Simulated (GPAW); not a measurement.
# GaP (F-43m) in GPAW: settings compared, part 2 of 2

GPAW 26.7.0. The steps go on from the part before.

### Step 3. Equation of state, rSCAN

run.py

```python
from ase.eos import EquationOfState
from ase.io import Trajectory, read
from ase.units import GPa
from gpaw import GPAW, PW

atoms = read('GaP.xyz')

traj = Trajectory('eos.traj', 'w')
volumes, energies = [], []
for x in [0.94, 0.96, 0.98, 1.0, 1.02, 1.04, 1.06]:
    a = atoms.copy()
    a.set_cell(atoms.cell * x**(1 / 3), scale_atoms=True)
    calc = GPAW(mode=PW(600),
                xc='MGGA_X_RSCAN+MGGA_C_RSCAN',
                kpts={'size': (8, 8, 8), 'gamma': True},
                occupations={'name': 'fermi-dirac', 'width': 0.05},
                nbands=11,
                convergence={'density': 1e-05, 'energy': 1e-05},
                maxiter=150,
                txt=f'eos-{x:.2f}.txt')
    a.calc = calc
    energies.append(a.get_potential_energy(force_consistent=True))
    volumes.append(a.get_volume())
    p = -a.get_stress()[:3].mean() / GPa
    calc.write(f'eos-{x:.2f}.gpw')
    traj.write(a)
    print(f'{x:.2f} {volumes[-1]:10.4f} A^3 {energies[-1]:14.6f} eV {p:9.3f} GPa', flush=True)

v0, e0, B = EquationOfState(volumes, energies, eos='birchmurnaghan').fit()
print(f'V0 = {v0:.4f} A^3, E0 = {e0:.6f} eV, B0 = {B / GPa:.2f} GPa')
```

GaP.xyz

```xyz
2
Lattice="0.0000000000 2.7252500000 2.7252500000 2.7252500000 0.0000000000 2.7252500000 2.7252500000 2.7252500000 0.0000000000" Properties=species:S:1:pos:R:3 pbc="T T T"
Ga     0.0000000000      0.0000000000      0.0000000000
P      4.0878750000      4.0878750000      4.0878750000
```

Potentials or basis: GPAW PAW data sets (gpaw-data 1.2.1), pw.

Started as:

```console
$ OMP_NUM_THREADS=1 python run.py
```

Log:

```text
__  _  _
 | _ |_)|_||  |
 |__||  | ||/\| - 26.7.0

Input parameters:
  mode=PW(ecut=600.0),
  convergence={'density': 1e-05, 'energy': 1e-05},
  kpts=MonkhorstPack(size=(8, 8, 8), gamma=True),
  maxiter=150,
  nbands=11,
  occupations=Occupations(name='fermi-dirac', width=0.05),
  xc=XC(name='MGGA_X_RSCAN+MGGA_C_RSCAN')

Diagonalizing LCAO Hamiltonian
Converting LCAO to pw mode

                    P

       Ga

Atoms  # Å, Bohr magnetons
|   | symbol |        x |        y |        z |    initial magnetic moments |
|---|--------|----------|----------|----------|-----------------------------|
| 0 |     Ga | 0.000000 | 0.000000 | 0.000000 | ( 0.0000,  0.0000,  0.0000) |
| 1 |      P | 4.004426 | 4.004426 | 4.004426 | ( 0.0000,  0.0000,  0.0000) |

Unit cell  # Å
| periodic |        x |        y |        z |  lengths |    angles |
|----------|----------|----------|----------|----------|-----------|
|      yes | 0.000000 | 2.669617 | 2.669617 | 3.775409 | 60.000000 |
|      yes | 2.669617 | 0.000000 | 2.669617 | 3.775409 | 60.000000 |
|      yes | 2.669617 | 2.669617 | 0.000000 | 3.775409 | 60.000000 |

Number of symmetries: 24
Symmetry operations  # r_c * U_cc + t_c -> r_c
|    | kind |            matrix            |
|----|------|------------------------------|
|  0 |  E   |  1, 0, 0,  0, 1, 0,  0, 0, 1 |
|  1 |  σ   |  1, 0, 0,  0, 0, 1,  0, 1, 0 |
|  2 |  σ   |  1, 0,-1,  0, 1,-1,  0, 0,-1 |
|  3 |  C3  |  1, 0,-1,  0, 0,-1,  0, 1,-1 |
|  4 |  C3  |  1,-1, 0,  0,-1, 1,  0,-1, 0 |
|  5 |  σ   |  1,-1, 0,  0,-1, 0,  0,-1, 1 |
|  6 |  σ   |  0, 1, 0,  1, 0, 0,  0, 0, 1 |
|  7 |  C3  |  0, 1, 0,  0, 0, 1,  1, 0, 0 |
|  8 |  C2  |  0, 1,-1,  1, 0,-1,  0, 0,-1 |
|  9 |  S4  |  0, 1,-1,  0, 0,-1,  1, 0,-1 |
| 10 |  C3  |  0, 0, 1,  1, 0, 0,  0, 1, 0 |
| 11 |  σ   |  0, 0, 1,  0, 1, 0,  1, 0, 0 |
| 12 |  S4  |  0, 0,-1,  1, 0,-1,  0, 1,-1 |
| 13 |  C3  |  0, 0,-1,  0, 1,-1,  1, 0,-1 |
| 14 |  S4  |  0,-1, 1,  1,-1, 0,  0,-1, 0 |
| 15 |  C2  |  0,-1, 1,  0,-1, 0,  1,-1, 0 |
| 16 |  C3  |  0,-1, 0,  1,-1, 0,  0,-1, 1 |
| 17 |  S4  |  0,-1, 0,  0,-1, 1,  1,-1, 0 |
| 18 |  S4  | -1, 1, 0, -1, 0, 1, -1, 0, 0 |
| 19 |  C3  | -1, 1, 0, -1, 0, 0, -1, 0, 1 |
| 20 |  C3  | -1, 0, 1, -1, 1, 0, -1, 0, 0 |
| 21 |  S4  | -1, 0, 1, -1, 0, 0, -1, 1, 0 |
| 22 |  σ   | -1, 0, 0, -1, 1, 0, -1, 0, 1 |
| 23 |  C2  | -1, 0, 0, -1, 0, 1, -1, 1, 0 |

BZ-sampling:
  Number of BZ points: 512
  Number of IBZ points: 29

  Monkhorst-Pack size: [8, 8, 8]
  Monkhorst-Pack shift: [0.0625, 0.0625, 0.0625]

K-points  # in reciprocal-cell coordinates
|     |                                coordinates |     weight |
[... 73 lines left out ...]
      filter: 1.69  # [Å]
      core: 1.81  # [Å]
    projectors
    | kind |    occ | energy [eV] | rcut [Å] |
    |------|--------|-------------|----------|
    |   3s |  2.000 |     -13.968 |    0.953 |
    |   3p |  3.000 |      -5.506 |    0.953 |
    |    s |        |      13.244 |    0.953 |
    |    p |        |      21.705 |    0.953 |
    |    d |        |       0.000 |    0.953 |

    Using partial waves for P as LCAO basis

Reference energy: -62187.585188  # eV

eigensolver:
  PPCG
  Converge bands: occupied
  niter=2

density mixing:
  MSR1-Mixer
  Pratt-step length: 0.05
  Maximum mixing coefficient: 0.75
  Old densities: 10
  SVD Regularization: 0.005
  Good broyden scale: 1.0
  Trust region scale: 1.0
  Backstep threshold: 4.0
  History deletion threshold: 6.0
  Fourier metric: weight=20.0, sigma=0.015

occupation numbers:
  Fermi-Dirac:
    width: 0.0500  # eV

poisson solver:
  ecut: 4800.0  # eV

xc functional:
  name: MGGA_X_RSCAN+MGGA_C_RSCAN with 2 nearest neighbor stencil

convergence criteria:
[... 6 lines left out ...]
|iter     | |      energy | eigst |  dens |
|---------|-|-------------|-------|-------|
|iter:   1| |  -32.251226 | -0.23 |       |
|iter:   2| |  -30.548180 | -1.54 | -0.87 |
|iter:   3| |-2152740.950823 | +5.83 | -0.87 |
|iter:   4| |  -25.866693 | +2.06 | +2.41 |
|iter:   5| |  -30.485100 | +0.52 | -0.56 |
|iter:   6| |  -30.521532 | -1.40 | -1.58 |
|iter:   7| |  -30.522706 | -3.18 | -2.08 |
|iter:   8| |  -30.522610 | -4.46 | -2.31 |
|iter:   9| |  -30.522600 | -5.83 | -2.95 |
|iter:  10| |  -30.522600c| -6.96 | -3.49 |
|iter:  11| |  -30.522600c| -8.12c| -4.22 |
|iter:  12| |  -30.522600c| -7.74c| -4.48 |
|iter:  13| |  -30.522600c| -8.61c| -5.17c|

Converged in 13 steps
Energy contributions relative to reference atoms: (reference = -62187.585188)

Energy contributions:
  Kinetic:          30.400376
  Coulomb:         -25.915510
  Zero:             -0.028889
  External:          0.000000
  Xc:              -34.978578
  Entropy:          -0.000000
  Spinorbit:         0.000000
  ----------------------------
  Free energy:     -30.522600
  Extrapolated:    -30.522600

dipole moment: (-10.477661, -10.477661, -10.477661)  # |e|*Ang

Fermi level: 6.252
Eigenvalues  # (at kpt = [0.000, 0.000, 0.000])
| band index |      eig [eV] | occ [0-2] |
|------------|---------------|-----------|
|          0 |        -8.091 |     2.000 |
|          1 |         5.376 |     2.000 |
|          2 |         5.376 |     2.000 |
|          3 |         5.376 |     2.000 |
|          4 |         8.339 |     0.000 |
|          5 |         9.585 |     0.000 |
|          6 |         9.585 |     0.000 |
|          7 |         9.585 |     0.000 |
|          8 |        15.229 |     0.000 |
|          9 |        15.583 |     0.000 |
|         10 |        15.583 |     0.000 |

Gap: 1.809 eV
Transition (v -> c):
  (s=0, k=0, n=3, [0.00, 0.00, 0.00]) -> (s=0, k=24, n=4, [0.50, 0.50, 0.00])
Direct/indirect transitions are different
Direct gap: 2.963 eV
Transition at: (s=0, k=0, n=3, [0.00, 0.00, 0.00])

Stress tensor  # eV/Ang^3
|         x |         y |         z |
|-----------|-----------|-----------|
| -0.052378 | -0.000000 | -0.000000 |
| -0.000000 | -0.052378 |  0.000000 |
| -0.000000 |  0.000000 | -0.052378 |

# Writing to eos-0.94.gpw (mode='')
```

eos-0.98.txt:

```text
SCF iterations
|iter     | |      energy | eigst |  dens |
|---------|-|-------------|-------|-------|
|iter:   1| |  -32.302984 | -0.26 |       |
|iter:   2| |  -30.601446 | -1.55 | -0.87 |
|iter:   3| |-1876756.874071 | +5.76 | -0.87 |
|iter:   4| |  -25.759087 | +2.03 | +2.38 |
|iter:   5| |  -30.544973 | +0.53 | -0.55 |
[... 44 lines left out ...]
  (s=0, k=0, n=3, [0.00, 0.00, 0.00]) -> (s=0, k=24, n=4, [0.50, 0.50, 0.00])
Direct/indirect transitions are different
Direct gap: 2.576 eV
Transition at: (s=0, k=0, n=3, [0.00, 0.00, 0.00])

Stress tensor  # eV/Ang^3
|         x |         y |         z |
|-----------|-----------|-----------|
| -0.021785 | -0.000000 |  0.000000 |
| -0.000000 | -0.021785 |  0.000000 |
|  0.000000 |  0.000000 | -0.021785 |

# Writing to eos-0.98.gpw (mode='')
```

What came out:

| Item | Value |
| --- | --- |
| Equilibrium volume | 20.55 Å³/atom (rough: see the caveat) |
| Bulk modulus | 92 GPa (rough) |

Energy against volume, from the lowest point:
```csv
volume (Å³/atom),energy (meV/atom)
19.026,37.07
19.431,19.14
19.836,7.40
20.240,1.21
20.645,0.00
21.050,3.24
21.455,10.48
```

Caveat: the data sets keep Ga 3d, Li 1s and Be 1s frozen, and some such compounds lay over 1.5 % in volume off other programs; the PAW data sets were made with another functional, which shifts forces and pressure a little.

### Step 4. Equation of state, PW91+D3(BJ)

run.py, as its differences from that of step 3:

```diff
@@ -1 +1,2 @@
+from ase.calculators.mixing import SumCalculator
 from ase.eos import EquationOfState
@@ -3,5 +4,8 @@
 from ase.units import GPa
-from gpaw import GPAW, PW
+from dftd3.ase import DFTD3
+from gpaw import GPAW, PW, setup_paths
 
-atoms = read('GaP.xyz')
+setup_paths.insert(0, '.')
+
+atoms = read('GaP.cif')
 
@@ -13,3 +17,3 @@
     calc = GPAW(mode=PW(600),
-                xc='MGGA_X_RSCAN+MGGA_C_RSCAN',
+                xc='GGA_X_PW91+GGA_C_PW91',
                 kpts={'size': (8, 8, 8), 'gamma': True},
@@ -20,4 +24,4 @@
                 txt=f'eos-{x:.2f}.txt')
-    a.calc = calc
-    energies.append(a.get_potential_energy(force_consistent=True))
+    a.calc = SumCalculator([calc, DFTD3(method='pw91', damping='d3bj')])
+    energies.append(a.get_potential_energy())
     volumes.append(a.get_volume())
```

GaP.cif

```cif
data_GaP
_cell_length_a 3.85408551
_cell_length_b 3.85408551
_cell_length_c 3.85408551
_cell_angle_alpha 60.00000000
_cell_angle_beta 60.00000000
_cell_angle_gamma 60.00000000
_space_group_name_H-M_alt 'P1'
_space_group_name_Hall 'P 1'
_space_group_IT_number 1
loop_
_space_group_symop_operation_xyz
'x,y,z'
loop_
_atom_site_label
_atom_site_type_symbol
_atom_site_symmetry_multiplicity
_atom_site_Wyckoff_symbol
_atom_site_fract_x
_atom_site_fract_y
_atom_site_fract_z
_atom_site_occupancy
Ga1 Ga 1 a 0.0000000000 0.0000000000 0.0000000000 1
P1 P 1 a 0.7500000000 0.7500000000 0.7500000000 1
```

Potentials or basis: PAW data sets generated in the run's folder for this functional, pw.

Started as:

```console
$ gpaw-setup -f GGA_X_PW91+GGA_C_PW91 Ga P
$ OMP_NUM_THREADS=1 python run.py
```

Log:

```text
__  _  _
 | _ |_)|_||  |
 |__||  | ||/\| - 26.7.0

Input parameters:
  mode=PW(ecut=600.0),
  convergence={'density': 1e-05, 'energy': 1e-05},
  kpts=MonkhorstPack(size=(8, 8, 8), gamma=True),
  maxiter=150,
  nbands=11,
  occupations=Occupations(name='fermi-dirac', width=0.05),
  xc=XC(name='GGA_X_PW91+GGA_C_PW91')

Diagonalizing LCAO Hamiltonian
Converting LCAO to pw mode

                       P

       Ga

Atoms  # Å, Bohr magnetons
|   | symbol |        x |        y |        z |    initial magnetic moments |
|---|--------|----------|----------|----------|-----------------------------|
| 0 |     Ga | 0.000000 | 0.000000 | 0.000000 | ( 0.0000,  0.0000,  0.0000) |
| 1 |      P | 5.663113 | 3.269600 | 2.311956 | ( 0.0000,  0.0000,  0.0000) |

Unit cell  # Å
| periodic |        x |        y |        z |  lengths |    angles |
|----------|----------|----------|----------|----------|-----------|
|      yes | 3.775409 | 0.000000 | 0.000000 | 3.775409 | 60.000000 |
|      yes | 1.887704 | 3.269600 | 0.000000 | 3.775409 | 60.000000 |
|      yes | 1.887704 | 1.089867 | 3.082608 | 3.775409 | 60.000000 |

Number of symmetries: 24
Symmetry operations  # r_c * U_cc + t_c -> r_c
|    | kind |            matrix            |
|----|------|------------------------------|
|  0 |  E   |  1, 0, 0,  0, 1, 0,  0, 0, 1 |
|  1 |  σ   |  1, 0, 0,  0, 0, 1,  0, 1, 0 |
|  2 |  σ   |  1, 0,-1,  0, 1,-1,  0, 0,-1 |
|  3 |  C3  |  1, 0,-1,  0, 0,-1,  0, 1,-1 |
|  4 |  C3  |  1,-1, 0,  0,-1, 1,  0,-1, 0 |
|  5 |  σ   |  1,-1, 0,  0,-1, 0,  0,-1, 1 |
|  6 |  σ   |  0, 1, 0,  1, 0, 0,  0, 0, 1 |
|  7 |  C3  |  0, 1, 0,  0, 0, 1,  1, 0, 0 |
|  8 |  C2  |  0, 1,-1,  1, 0,-1,  0, 0,-1 |
|  9 |  S4  |  0, 1,-1,  0, 0,-1,  1, 0,-1 |
| 10 |  C3  |  0, 0, 1,  1, 0, 0,  0, 1, 0 |
| 11 |  σ   |  0, 0, 1,  0, 1, 0,  1, 0, 0 |
| 12 |  S4  |  0, 0,-1,  1, 0,-1,  0, 1,-1 |
| 13 |  C3  |  0, 0,-1,  0, 1,-1,  1, 0,-1 |
| 14 |  S4  |  0,-1, 1,  1,-1, 0,  0,-1, 0 |
| 15 |  C2  |  0,-1, 1,  0,-1, 0,  1,-1, 0 |
| 16 |  C3  |  0,-1, 0,  1,-1, 0,  0,-1, 1 |
| 17 |  S4  |  0,-1, 0,  0,-1, 1,  1,-1, 0 |
| 18 |  S4  | -1, 1, 0, -1, 0, 1, -1, 0, 0 |
| 19 |  C3  | -1, 1, 0, -1, 0, 0, -1, 0, 1 |
| 20 |  C3  | -1, 0, 1, -1, 1, 0, -1, 0, 0 |
| 21 |  S4  | -1, 0, 1, -1, 0, 0, -1, 1, 0 |
| 22 |  σ   | -1, 0, 0, -1, 1, 0, -1, 0, 1 |
| 23 |  C2  | -1, 0, 0, -1, 0, 1, -1, 1, 0 |

BZ-sampling:
  Number of BZ points: 512
  Number of IBZ points: 29

  Monkhorst-Pack size: [8, 8, 8]
  Monkhorst-Pack shift: [0.0625, 0.0625, 0.0625]

K-points  # in reciprocal-cell coordinates
[... 57 lines left out ...]
    |    s |        |      18.192 |    1.164 |
    |    p |        |      24.592 |    1.164 |
    |    d |        |       0.000 |    1.164 |

    Using partial waves for Ga as LCAO basis

  P:
    name:    Phosphorus
    Z:       15.0
    valence: 5
    core:    10
    charge:  0.0  # [|e|]
    compensation charges:
      type: gauss
      rc: 0.30  # [Å]
      lmax: 2
    cutoffs:
      filter: 1.69  # [Å]
      core: 1.81  # [Å]
    projectors
    | kind |    occ | energy [eV] | rcut [Å] |
    |------|--------|-------------|----------|
    |   3s |  2.000 |     -14.015 |    0.953 |
    |   3p |  3.000 |      -5.547 |    0.953 |
    |    s |        |      13.197 |    0.953 |
    |    p |        |      21.664 |    0.953 |
    |    d |        |       0.000 |    0.953 |

    Using partial waves for P as LCAO basis

Reference energy: -62203.846378  # eV

eigensolver:
  PPCG
  Converge bands: occupied
  niter=2

density mixing:
  MSR1-Mixer
  Pratt-step length: 0.05
  Maximum mixing coefficient: 0.75
  Old densities: 10
  SVD Regularization: 0.005
  Good broyden scale: 1.0
  Trust region scale: 1.0
  Backstep threshold: 4.0
  History deletion threshold: 6.0
  Fourier metric: weight=20.0, sigma=0.015

occupation numbers:
  Fermi-Dirac:
    width: 0.0500  # eV

poisson solver:
  ecut: 4800.0  # eV

xc functional:
  name: GGA_X_PW91+GGA_C_PW91 with 2 nearest neighbor stencil

convergence criteria:
[... 6 lines left out ...]
|iter     | |      energy | eigst |  dens |
|---------|-|-------------|-------|-------|
|iter:   1| |   -9.146300 | -0.24 |       |
|iter:   2| |   -9.111032 | -2.34 | -0.83 |
|iter:   3| |   -8.949935 | -1.84 | -0.87 |
|iter:   4| |   -8.950756 | -3.38 | -1.52 |
|iter:   5| |   -8.951073 | -4.34 | -2.05 |
|iter:   6| |   -8.951110 | -5.57 | -2.79 |
|iter:   7| |   -8.951110c| -7.04 | -3.73 |
|iter:   8| |   -8.951110c| -8.33c| -4.23 |
|iter:   9| |   -8.951110c| -9.10c| -5.33c|

Converged in 9 steps
Energy contributions relative to reference atoms: (reference = -62203.846378)

Energy contributions:
  Kinetic:          33.207540
  Coulomb:         -28.787563
  Zero:              0.014551
  External:          0.000000
  Xc:              -13.385638
  Entropy:          -0.000000
  Spinorbit:         0.000000
  ----------------------------
  Free energy:      -8.951110
  Extrapolated:     -8.951110

dipole moment: (-14.845194, -8.570877, -6.060525)  # |e|*Ang

Fermi level: 6.323
Eigenvalues  # (at kpt = [0.000, 0.000, 0.000])
| band index |      eig [eV] | occ [0-2] |
|------------|---------------|-----------|
|          0 |        -7.369 |     2.000 |
|          1 |         5.574 |     2.000 |
|          2 |         5.574 |     2.000 |
|          3 |         5.574 |     2.000 |
|          4 |         7.952 |     0.000 |
|          5 |         9.493 |     0.000 |
|          6 |         9.493 |     0.000 |
|          7 |         9.493 |     0.000 |
|          8 |        14.711 |     0.000 |
|          9 |        15.381 |     0.000 |
|         10 |        15.381 |     0.000 |

Gap: 1.535 eV
Transition (v -> c):
  (s=0, k=0, n=3, [0.00, 0.00, 0.00]) -> (s=0, k=24, n=4, [0.50, 0.50, 0.00])
Direct/indirect transitions are different
Direct gap: 2.379 eV
Transition at: (s=0, k=0, n=3, [0.00, 0.00, 0.00])

Stress tensor  # eV/Ang^3
|         x |         y |         z |
|-----------|-----------|-----------|
| -0.070262 |  0.000000 |  0.000000 |
|  0.000000 | -0.070262 |  0.000000 |
|  0.000000 |  0.000000 | -0.070262 |

# Writing to eos-0.94.gpw (mode='')
```

eos-0.96.txt:

```text
SCF iterations
|iter     | |      energy | eigst |  dens |
|---------|-|-------------|-------|-------|
|iter:   1| |   -9.192021 | -0.25 |       |
|iter:   2| |   -9.157137 | -2.35 | -0.84 |
|iter:   3| |   -9.000401 | -1.86 | -0.87 |
|iter:   4| |   -9.001138 | -3.42 | -1.52 |
|iter:   5| |   -9.001412 | -4.34 | -2.05 |
[... 40 lines left out ...]
  (s=0, k=0, n=3, [0.00, 0.00, 0.00]) -> (s=0, k=24, n=4, [0.50, 0.50, 0.00])
Direct/indirect transitions are different
Direct gap: 2.197 eV
Transition at: (s=0, k=0, n=3, [0.00, 0.00, 0.00])

Stress tensor  # eV/Ang^3
|         x |         y |         z |
|-----------|-----------|-----------|
| -0.054134 |  0.000000 |  0.000000 |
|  0.000000 | -0.054134 |  0.000000 |
|  0.000000 |  0.000000 | -0.054134 |

# Writing to eos-0.96.gpw (mode='')
```

Results:

```
Equilibrium volume                      : 20.83 Å³/atom
Bulk modulus                            : 84 GPa
Pressure derivative of the bulk modulus : 4.6
```

Energy against volume, from the lowest point:
| volume (Å³/atom) | energy (meV/atom) |
| --- | --- |
| 19.026 | 47.97 |
| 19.431 | 27.58 |
| 19.836 | 13.19 |
| 20.240 | 4.18 |
| 20.645 | 0.00 |
| 21.050 | 0.14 |
| 21.455 | 4.15 |

Caveat: the data sets keep Ga 3d, Li 1s and Be 1s frozen, and some such compounds lay over 1.5 % in volume off other programs.

### Step 5. Against experiment

Step 2. Measured gap of GaP: 2.34 eV (indirect; 10 K; quoted in “Stacking defects in GaP nanowires: Electronic structure and optical properties”, 2018, arxiv:1810.01194). This calculation gives 1.54 eV (-0.80 eV). The value is that of AM05, without temperature or zero-point motion. Semilocal functionals fall short of measured gaps as a rule.

Step 4. Measured bulk modulus of GaP: 87.5 GPa (“Phosphorous dimerization in GaP at high pressure”, 2017, arxiv:1709.06667). This calculation gives 84 GPa (-4.4 %). The fit is for a static lattice scaled at fixed shape and fixed fractional positions.
